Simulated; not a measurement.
# ZrO2 with Cr replacing Zr: a ladder of calculations

Cell of run 1: a supercell of ZrO2 (fluorite type, Fm-3m) built from a COD entry, with the ions relaxed around the defect (PBE).

```cif
data_Zr7CrO16
_symmetry_space_group_name_H-M 'Immm'
_symmetry_Int_Tables_number 71
_cell_length_a 7.1701
_cell_length_b 7.1701
_cell_length_c 10.1400
_cell_angle_alpha 90.000
_cell_angle_beta 90.000
_cell_angle_gamma 90.000
loop_
_atom_site_label
_atom_site_type_symbol
_atom_site_symmetry_multiplicity
_atom_site_Wyckoff_symbol
_atom_site_fract_x
_atom_site_fract_y
_atom_site_fract_z
Cr Cr 2 a 0.0000 0.0000 0.0000
Zr2 Zr 2 b 0.5000 0.0000 0.0000
Zr3 Zr 8 k 0.2499 0.7500 0.2500
Zr7 Zr 2 d 0.5000 0.0000 0.5000
Zr8 Zr 2 c 0.9999 0.0000 0.5000
O9 O 8 m 0.2381 0.0000 0.1221
O11 O 8 l 0.4999 0.7615 0.3718
O12 O 8 l 0.9999 0.7448 0.3760
O15 O 8 m 0.7571 0.0000 0.6251
```

One atom of each set is listed; the run and its k-mesh use a cell of 24 atoms with edges of 7.17, 7.17, 7.17 Å.

All runs are DFT with the program (plane waves and PAW, scalar-relativistic unless spin–orbit coupling is named, Γ-centred meshes, Fermi–Dirac smearing where given) in this cell, at cell charge -1. Start moments of run 1 as typed (μB): 3 on each Cr, none on the rest.

Run 1: PBE, with a start moment, atoms relaxed; 420 eV, 3×3×3 k-points, smearing 0.01 eV.
Run 2: r2SCAN, with a start moment, at the relaxed atoms; 500 eV, 3×3×3 k-points, smearing 0.01 eV.
Run 3: PBE+U, with a start moment, at the relaxed atoms; 420 eV, 3×3×3 k-points, smearing 0.01 eV (U = 3.5 eV on Cr d).

```tsv
run	Cr V_zz (η)	Zr2 V_zz (η)	O9 V_zz (η)	O11 V_zz (η)	absolute moment (μB)
1	-6.06 (0.48)	-4.64 (0.26)	3.13 (0.02)	1.11 (0.30)	3.3
2	-5.75 (0.15)	-4.78 (0.31)	2.99 (0.01)	0.91 (0.43)	3.3
3	?	?	?	?	?
```

V_zz in 10²¹ V/m²; 4 of the 9 sets of like atoms are followed.

Task: Estimate the row of run 3.

Result: Cr: -6.36 (0.48); Zr2: -4.56 (0.23); O9: 3.04 (0.02); O11: 0.80 (0.46); absolute moment (μB): 3.5. It lies nearest to run 1, from whose tensors on these sites it differs by 0.33 at most (largest principal value of the difference, on O11). Taken one at a time, the functional (r2SCAN with its higher cutoff) moves the tensors on these sites by up to 1.17 (largest principal value of the change, on Cr), the Hubbard term by 0.33 (O11).

The defect repeats with the cell of 24 atoms, so it feels its images: sites between two images don't show the values beside a lone defect, and zeros or small values of η there can come from the images' arrangement. The centre was started off its lattice site, so that it could distort. This high-symmetry form of ZrO2 is unstable when cold, to shifts of the oxygen columns, towards the tetragonal form. The symmetry of the cell holds that distortion back, wholly or in part, and it would change the field gradients, the more the larger the distortion. A uniform background compensates the cell's charge. Without spin–orbit coupling (the program notes it for Zr) the gradients can shift by some per cent, and by up to a factor of two, as the program warns. Without spin–orbit coupling (the program notes it for Zr) the gradients can shift by some per cent, and by up to a factor of two, as the program warns. In run 2 the program didn't check the stability of the electronic state in full, so a lower one may lie near. In run 1 the gap is small for the k-mesh or the smearing, and small gradients can still move by 0.1 × 10²¹ V/m² or more.

Cost: 3 timed runs behind this (inputs of 24 atoms) needed 65 s to 2 min of wall time each, on 4 threads of Arm Neoverse V2. Launch command: `dft run input.yaml --threads 4 --pin off --max-ram 8192MiB --backend cpu --events-out ev --progress --plain --runs-dir out`. The hosts were shared with other jobs. The program was a development build.
